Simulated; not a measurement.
**SrSnP: do energies and stresses tell the same story?**

Theory: DFT PBE, scalar-relativistic, plane waves, PAW.

Plane waves to 420 eV, a k mesh through Γ of 8×8×4 on the computed 6-atom cell and Gaussian smearing (0.10 eV); no spin polarisation.

Relaxed cell: P4/nmm, a = 4.391 Å, b = 4.391 Å, c = 9.042 Å, α = 90.00°, β = 90.00°, γ = 90.00°, 6 atoms in the primitive cell. Whether it is the stable form of this composition wasn't checked.

Energies at zero smearing and pressures from the stress tensor, at volumes with shape and atoms relaxed:
| V (Å³/atom) | E − E(first) (meV/atom) | P (GPa) |
| --- | --- | --- |
| 25.564 | 0.00 | 6.91 |
| 26.436 | -31.59 | 4.76 |
| 27.307 | -52.36 | 2.93 |
| 28.179 | -63.86 | 1.35 |
| 29.050 | -67.44 | 0.00 |
| 29.922 | -64.25 | -1.14 |
| 30.793 | -55.30 | -2.12 |
| 31.955 | -35.87 | -3.20 |

Task: Check P = −dE/dV between neighbouring volumes, and get the bulk modulus from the pressures alone.

Result: With 1 eV/Å³ = 160.2 GPa:
| middle V (Å³/atom) | −ΔE/ΔV (GPa) | mean P (GPa) |
| --- | --- | --- |
| 26.000 | 5.808 | 5.837 |
| 26.872 | 3.818 | 3.846 |
| 27.743 | 2.114 | 2.138 |
| 28.615 | 0.658 | 0.673 |
| 29.486 | -0.586 | -0.572 |
| 30.358 | -1.645 | -1.632 |
| 31.374 | -2.679 | -2.659 |

The two differ by 0.03 GPa at most. The mean of two end pressures misses the average over a step by about ΔV² P″/12, up to 0.03 GPa here; with that taken off 0.00 GPa remains. Around V = 29.050 Å³/atom, the two neighbours give B = −V ΔP/ΔV = 29.050 × 2.49 / 1.743 = 41.5 GPa, against B0 = 41.2 GPa from the Birch–Murnaghan fit of the energies.

Cost: 9 runs of about 13 core-minutes in all, on Arm Neoverse V2 (shared hosts).